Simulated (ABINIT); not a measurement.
Runs of ABINIT 10.8.3 (patched build) on Cu3N. The structure is cubic, space group Pm-3m (No. 221). Conventional cell: a = 3.807 Å, b = 3.807 Å, c = 3.807 Å, α = 90.00°, β = 90.00°, γ = 90.00°. Around Cu (site symmetry 4/mmm) lie 2 N at 1.90 Å. N (site symmetry m-3m) is surrounded by 6 Cu at 1.90 Å. 

| task | level | k mesh | cutoff (eV) | fine-grid cutoff | mesh quality | gap on the mesh (eV) | pressure (GPa) |
| --- | --- | --- | --- | --- | --- | --- | --- |
| band structure | HCTH407 | 7 × 7 × 7 | 707 | 1306.15 eV | not flagged | - | (a) |
| band structure | BLYP | 7 × 7 × 7 | 707 | 1306.15 eV | not flagged | - | 8.5 |
| single point | r2SCAN | 3 × 3 × 3 | 844 | 1442.2 eV | coarse | 1.77 | 0.3 |
| band structure | PBEsol | 7 × 7 × 7 | 707 | 1306.15 eV | not flagged | - | -3.7 |
| band structure | WC | 7 × 7 × 7 | 707 | 1306.15 eV | not flagged | - | (b) |
| band structure | SOGGA | 7 × 7 × 7 | 707 | 1306.15 eV | not flagged | - | (c) |
| single point | PBEsol | 9 × 9 × 9 | 707 | 1306.15 eV | not flagged | 0.66 | -3.6 |

Alike in all rows: potentials or basis JTH PAW PBE v2.0; no spin polarisation; cell as given; smearing fermi-dirac 0.05 eV.

Task: Estimate the missing entries.

Result: (a) 4.7; (b) -3.2; (c) -5.2.

Caveats: some runs use coarse meshes; the PAW data sets were made with another functional, which shifts forces and pressure a little; an odd mesh through Γ misses points on the zone boundary, where band edges often lie (some runs).

Wall time of the runs with 4 atoms in the input: r2SCAN single point, 62 s; WC band structure, 1.8 min; PBEsol single point, 2 min; SOGGA band structure, 2.1 min; BLYP band structure, 2.1 min; HCTH407 band structure, 2.2 min; PBEsol band structure, 2.3 min. They ran on one thread of Intel Xeon 6975P-C (Granite Rapids). The times give a sense of scale, and aren't a controlled comparison. The hosts were shared with other jobs, which can slow a run.
